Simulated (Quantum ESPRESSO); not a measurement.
# TiW (P1) in Quantum ESPRESSO: reference runs

How does TiW come out in PBE? The cell is run as given.

Everything below comes from runs of Quantum ESPRESSO 7.5. Logs are shortened: lines on timing, memory, paths and dates and some standing lists are left out, and cuts for length are marked.

### Step 1. The crystal as given

The typed cell holds 2 atoms: a = 2.761 Å, b = 2.761 Å, c = 4.468 Å, α = 90.00°, β = 90.00°, γ = 109.49°.

The cell comes from a database or a generator and needn't be the stable form of this composition.

### Step 2. Single point, PBE

pw.in

```
&CONTROL
  calculation = 'scf'
  prefix = 'pwscf'
  outdir = './tmp'
  pseudo_dir = './pseudo'
  tprnfor = .true.
  tstress = .true.
  disk_io = 'nowf'
/
&SYSTEM
  ibrav = 0
  nat = 2
  ntyp = 2
  ecutwfc = 55
  ecutrho = 440
  nbnd = 20
  occupations = 'smearing'
  smearing = 'fd'
  degauss = 0.00367493
/
&ELECTRONS
  conv_thr = 4d-10
  electron_maxstep = 120
  mixing_beta = 0.5
/
ATOMIC_SPECIES
Ti    47.8670 ti_pbe_v1.4.uspp.F.UPF
W    183.8400 W_pbe_v1.2.uspp.F.UPF
CELL_PARAMETERS angstrom
   1.5937252200   -2.2546343400    0.0000000000
   1.5937252200    2.2546343400    0.0000000000
   0.0000000000    0.0000000000    4.4681168000
ATOMIC_POSITIONS crystal
Ti     0.9040577200    0.9673431800    0.9973932700
W      0.5959422800    0.5326568200    0.5026067300
K_POINTS automatic
10 10 6 0 0 0
```

Potentials or basis: SSSP 1.3 efficiency PBE.

On the command line:

```console
OMP_NUM_THREADS=1 pw.x -in pw.in > pw.out
```

pw.out:

```text
This program is part of the open-source Quantum ESPRESSO suite
     for quantum simulation of materials; please cite
[... 6 lines left out ...]
     --------------------
     sticks:   dense  smooth     PW     G-vecs:    dense   smooth      PW
     Sum         905     451    151                33801    11961    2285

     Using Slab Decomposition

     bravais-lattice index     =            0
     lattice parameter (alat)  =       5.2176  a.u.
     unit-cell volume          =     216.6909 (a.u.)^3
     number of atoms/cell      =            2
     number of atomic types    =            2
     number of electrons       =        26.00
     number of Kohn-Sham states=           20
     kinetic-energy cutoff     =      55.0000  Ry
     charge density cutoff     =     440.0000  Ry
     scf convergence threshold =      4.0E-10
     mixing beta               =       0.5000
     number of iterations used =            8  plain     mixing
     Exchange-correlation= SLA  PW   PBE  PBE
                           (   1   4   3   4   0   0   0)

     celldm(1)=   5.217607  celldm(2)=   0.000000  celldm(3)=   0.000000
     celldm(4)=   0.000000  celldm(5)=   0.000000  celldm(6)=   0.000000

     crystal axes: (cart. coord. in units of alat)
               a(1) = (   0.577219  -0.816589   0.000000 )
               a(2) = (   0.577219   0.816589   0.000000 )
               a(3) = (   0.000000   0.000000   1.618274 )

     reciprocal axes: (cart. coord. in units 2 pi/alat)
               b(1) = (  0.866222 -0.612303  0.000000 )
               b(2) = (  0.866222  0.612303 -0.000000 )
               b(3) = ( -0.000000  0.000000  0.617942 )

     PseudoPot. # 1 for Ti read from file:
     ti_pbe_v1.4.uspp.F.UPF
     Pseudo is Ultrasoft + core correction, Zval = 12.0
     Generated by new atomic code, or converted to UPF format
     Using radial grid of  851 points,  6 beta functions with:
                l(1) =   0
                l(2) =   0
                l(3) =   1
                l(4) =   1
                l(5) =   2
                l(6) =   2
     Q(r) pseudized with  6 coefficients,  rinner =    1.000   1.000   1.000
                                                       1.000   1.000

     PseudoPot. # 2 for W  read from file:
     W_pbe_v1.2.uspp.F.UPF
     Pseudo is Ultrasoft + core correction, Zval = 14.0
     Generated by new atomic code, or converted to UPF format
     Using radial grid of  923 points,  8 beta functions with:
                l(1) =   0
                l(2) =   0
                l(3) =   0
                l(4) =   1
                l(5) =   1
                l(6) =   2
                l(7) =   2
                l(8) =   3
     Q(r) pseudized with  6 coefficients,  rinner =    1.350   1.350   1.350
                                                       1.350   1.350   1.350
                                                       1.350

     atomic species   valence    mass     pseudopotential
     Ti               12.00    47.86700     Ti( 1.00)
     W                14.00   183.84000     W ( 1.00)

     No symmetry found

   Cartesian axes

     site n.     atom                  positions (alat units)
         1        Ti     tau(   1) = (   1.0802089   0.0516782   1.6140553  )
         2        W      tau(   2) = (   0.6514493  -0.0516782   0.8133553  )

     number of k points=   304  Fermi-Dirac smearing, width (Ry)=  0.0037

     Number of k-points >= 100: set verbosity='high' to print them.

     Dense  grid:    33801 G-vectors     FFT dimensions: (  36,  36,  60)

     Smooth grid:    11961 G-vectors     FFT dimensions: (  25,  25,  40)

     Check: negative core charge=   -0.000002

     Initial potential from superposition of free atoms

     starting charge      24.8996, renormalised to      26.0000

     negative rho (up, down):  6.709E-02 0.000E+00
     Starting wfcs are   23 randomized atomic wfcs

     Self-consistent Calculation

     iteration #  1     ecut=    55.00 Ry     beta= 0.50
     Davidson diagonalization with overlap
     ethr =  1.00E-02,  avg # of iterations =  2.8

     negative rho (up, down):  6.371E-02 0.000E+00

     total energy              =    -275.55885990 Ry
     estimated scf accuracy    <       4.79683088 Ry

     iteration #  2     ecut=    55.00 Ry     beta= 0.50
     Davidson diagonalization with overlap
     ethr =  1.00E-02,  avg # of iterations =  3.7

     negative rho (up, down):  6.741E-02 0.000E+00

     total energy              =    -277.74453110 Ry
     estimated scf accuracy    <      14.09759925 Ry

     iteration #  3     ecut=    55.00 Ry     beta= 0.50
     Davidson diagonalization with overlap
     ethr =  1.00E-02,  avg # of iterations =  2.6

     negative rho (up, down):  6.743E-02 0.000E+00

     total energy              =    -278.67722527 Ry
     estimated scf accuracy    <       2.02170452 Ry

     iteration #  4     ecut=    55.00 Ry     beta= 0.50
     Davidson diagonalization with overlap
     ethr =  7.78E-03,  avg # of iterations =  1.0

     negative rho (up, down):  6.802E-02 0.000E+00

     total energy              =    -278.46980577 Ry
     estimated scf accuracy    <       2.18810542 Ry

     iteration #  5     ecut=    55.00 Ry     beta= 0.50
     Davidson diagonalization with overlap
     ethr =  7.78E-03,  avg # of iterations =  1.3

     negative rho (up, down):  6.909E-02 0.000E+00

     total energy              =    -278.19714612 Ry
     estimated scf accuracy    <       1.06977127 Ry

     iteration #  6     ecut=    55.00 Ry     beta= 0.50
     Davidson diagonalization with overlap
     ethr =  4.11E-03,  avg # of iterations =  2.2

     negative rho (up, down):  6.877E-02 0.000E+00

     total energy              =    -278.35782550 Ry
     estimated scf accuracy    <       0.26722379 Ry

     iteration #  7     ecut=    55.00 Ry     beta= 0.50
     Davidson diagonalization with overlap
     ethr =  1.03E-03,  avg # of iterations =  1.2

     negative rho (up, down):  6.866E-02 0.000E+00

     total energy              =    -278.37018430 Ry
     estimated scf accuracy    <       0.04385755 Ry

     iteration #  8     ecut=    55.00 Ry     beta= 0.50
     Davidson diagonalization with overlap
     ethr =  1.69E-04,  avg # of iterations =  1.8

     negative rho (up, down):  6.835E-02 0.000E+00

     total energy              =    -278.34617527 Ry
     estimated scf accuracy    <       0.11748748 Ry

     iteration #  9     ecut=    55.00 Ry     beta= 0.50
     Davidson diagonalization with overlap
     ethr =  1.69E-04,  avg # of iterations =  1.8

     negative rho (up, down):  6.824E-02 0.000E+00

     total energy              =    -278.36286311 Ry
     estimated scf accuracy    <       0.00996597 Ry

     iteration # 10     ecut=    55.00 Ry     beta= 0.50
     Davidson diagonalization with overlap
     ethr =  3.83E-05,  avg # of iterations =  1.2

     negative rho (up, down):  6.816E-02 0.000E+00

     total energy              =    -278.36074808 Ry
     estimated scf accuracy    <       0.01380419 Ry

     iteration # 11     ecut=    55.00 Ry     beta= 0.50
     Davidson diagonalization with overlap
     ethr =  3.83E-05,  avg # of iterations =  1.0

     negative rho (up, down):  6.812E-02 0.000E+00

     total energy              =    -278.36152441 Ry
     estimated scf accuracy    <       0.00033447 Ry

     iteration # 12     ecut=    55.00 Ry     beta= 0.50
     Davidson diagonalization with overlap
     ethr =  1.29E-06,  avg # of iterations =  2.6

     negative rho (up, down):  6.806E-02 0.000E+00

     total energy              =    -278.36156539 Ry
     estimated scf accuracy    <       0.00007797 Ry

     iteration # 13     ecut=    55.00 Ry     beta= 0.50
     Davidson diagonalization with overlap
     ethr =  3.00E-07,  avg # of iterations =  1.9

     negative rho (up, down):  6.802E-02 0.000E+00

     total energy              =    -278.36158124 Ry
     estimated scf accuracy    <       0.00006024 Ry

     iteration # 14     ecut=    55.00 Ry     beta= 0.50
     Davidson diagonalization with overlap
     ethr =  2.32E-07,  avg # of iterations =  1.0

     negative rho (up, down):  6.797E-02 0.000E+00

     total energy              =    -278.36158334 Ry
     estimated scf accuracy    <       0.00000468 Ry

     iteration # 15     ecut=    55.00 Ry     beta= 0.50
     Davidson diagonalization with overlap
     ethr =  1.80E-08,  avg # of iterations =  2.1

     negative rho (up, down):  6.795E-02 0.000E+00

     total energy              =    -278.36158386 Ry
     estimated scf accuracy    <       0.00000001 Ry

     iteration # 16     ecut=    55.00 Ry     beta= 0.50
     Davidson diagonalization with overlap
     ethr =  4.34E-11,  avg # of iterations =  5.1

     negative rho (up, down):  6.793E-02 0.000E+00

     total energy              =    -278.36158389 Ry
     estimated scf accuracy    <          8.0E-09 Ry

     iteration # 17     ecut=    55.00 Ry     beta= 0.50
     Davidson diagonalization with overlap
     ethr =  3.07E-11,  avg # of iterations =  1.8

     negative rho (up, down):  6.793E-02 0.000E+00

     End of self-consistent calculation

     Number of k-points >= 100: set verbosity='high' to print the bands.

     the Fermi energy is    18.1042 ev

!    total energy              =    -278.36158389 Ry
     estimated scf accuracy    <          3.0E-10 Ry
     smearing contrib. (-TS)   =      -0.00152694 Ry
     internal energy E=F+TS    =    -278.36005695 Ry

     The total energy is F=E-TS. E is the sum of the following terms:
     one-electron contribution =     -54.33843670 Ry
     hartree contribution      =      39.93336917 Ry
     xc contribution           =     -59.37623221 Ry
     ewald contribution        =    -204.57875721 Ry

     convergence has been achieved in  17 iterations

     negative rho (up, down):  6.793E-02 0.000E+00

     Forces acting on atoms (cartesian axes, Ry/au):

     atom    1 type  1   force =     0.05219766   -0.01408235    0.00872707
     atom    2 type  2   force =    -0.05219766    0.01408235   -0.00872707

     Total force =     0.077448     Total SCF correction =     0.000043

     Computing stress (Cartesian axis) and pressure

     negative rho (up, down):  6.793E-02 0.000E+00
          total   stress  (Ry/bohr**3)                   (kbar)     P=       50.67
   0.00001430   0.00020297   0.00002723            2.10       29.86        4.01
   0.00020297   0.00021666  -0.00001550           29.86       31.87       -2.28
   0.00002723  -0.00001550   0.00080242            4.01       -2.28      118.04

=------------------------------------------------------------------------------=
   JOB DONE.
=------------------------------------------------------------------------------=
```

It took 79 s on 1 thread of AMD EPYC 9R45 (Zen 5), shared host; peak memory 0.4 GiB.

Results:

| Property | Result |
| --- | --- |
| Free energy | -3787.3023 eV |
| Pressure | 5.1 GPa |
| Largest force | 1.408 eV/Å |
| Band gap on the k mesh | none (metal or under the smearing width) |

Forces on the atoms (eV/Å):
```
Ti   1.342 -0.362  0.224
W   -1.342  0.362 -0.224
```

Levels at points of the mesh, in eV from the Fermi level:
```
              k point  band 9  band 10  band 11  band 12  band 13  band 14  band 15  band 16  band 17  band 18
   (0.00, 0.00, 0.00)   -7.72    -3.98    -1.96    -0.06     0.53     0.69     1.50     2.61     2.68     2.87
  (0.00, 0.00, -0.50)   -6.46    -4.21    -1.92    -1.29    -0.33    -0.08     1.92     2.17     2.89     3.13
  (0.00, -0.50, 0.00)   -4.14    -2.53    -2.06    -1.51    -0.71     0.14     1.46     2.95     4.10     4.18
 (0.00, -0.50, -0.50)   -4.48    -4.15    -2.23    -0.95     1.31     1.36     2.58     2.68     3.22     3.62
 (-0.50, -0.50, 0.00)   -4.58    -3.80    -3.06    -1.08     1.03     1.75     3.02     3.41     4.29     5.15
(-0.50, -0.50, -0.50)   -4.18    -3.16    -2.16    -1.59     0.12     0.22     2.97     3.03     4.33     6.12
   (0.50, 0.00, 0.00)   -4.24    -3.17    -2.24    -1.17    -0.01     0.47     1.80     2.97     3.30     3.94
   (0.50, 0.00, 0.50)   -4.45    -4.02    -2.14    -1.31     1.02     1.20     2.93     3.04     3.48     3.73
```

Caveat: forces of over 1 eV/Å show positions far from the minimum, so gaps and moduli don't describe the material at rest. Spin-orbit coupling is left out, which matters for the levels of W.
